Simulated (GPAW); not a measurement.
Ni:

```
CELL_PARAMETERS angstrom
0.00000 1.73757 1.73757
1.73757 0.00000 1.73757
1.73757 1.73757 0.00000
ATOMIC_POSITIONS crystal
Ni 0.00000 0.00000 0.00000
```

* Program: GPAW 26.7.0
* Task: relaxation of cell and atoms
* Functional: PBEsol
* Dispersion: D3(BJ)+ATM
* Potentials or basis: PAW data sets generated in the run's folder for this functional
* Cutoff: 600 eV
* Basis: pw
* k mesh: 13 × 13 × 13
* Occupations: fermi-dirac, width 0.05 eV
* Spin: collinear spin, ferromagnetic start
* Starting moments: [1.0] μB

At the start: pressure -4.4 GPa; volume 10.49 Å³/atom.

Problem. Where does the relaxation end?

Solution. Over 3 steps the energy falls by 2.7 meV/atom and the volume is 10.30 Å³/atom (-1.8 %); space group Fm-3m (No. 225, to 0.05 Å); moment 0.63 μB per cell.

Step by step:
| step | energy change (eV) | largest force (eV/Å) | pressure (GPa) | volume (Å³) |
| --- | --- | --- | --- | --- |
| 1 | 0.0000 | 0.0000 | -4.37 | 10.49 |
| 2 | -0.0024 | 0.0000 | -1.48 | 10.36 |
| 3 | -0.0027 | 0.0000 | 0.04 | 10.30 |

Final structure:
```
Ni
1.0
     0.00000    1.72695    1.72695
     1.72695    0.00000    1.72695
     1.72695    1.72695    0.00000
Ni
1
Direct
  0.00000 0.00000 0.00000
```

Caveat: each step starts from the last one's moments, so a moment once lost doesn't come back; the stock nickel data set gives pressures a few GPa off other programs; the real-space grid changes only in steps as the cell moves; pairwise dispersion overbinds metals, which lowers pressure and volume.

The GPAW run behind this needed 70 s of wall time on one thread of Arm Neoverse V1. The host was shared with other jobs, which can slow a run.
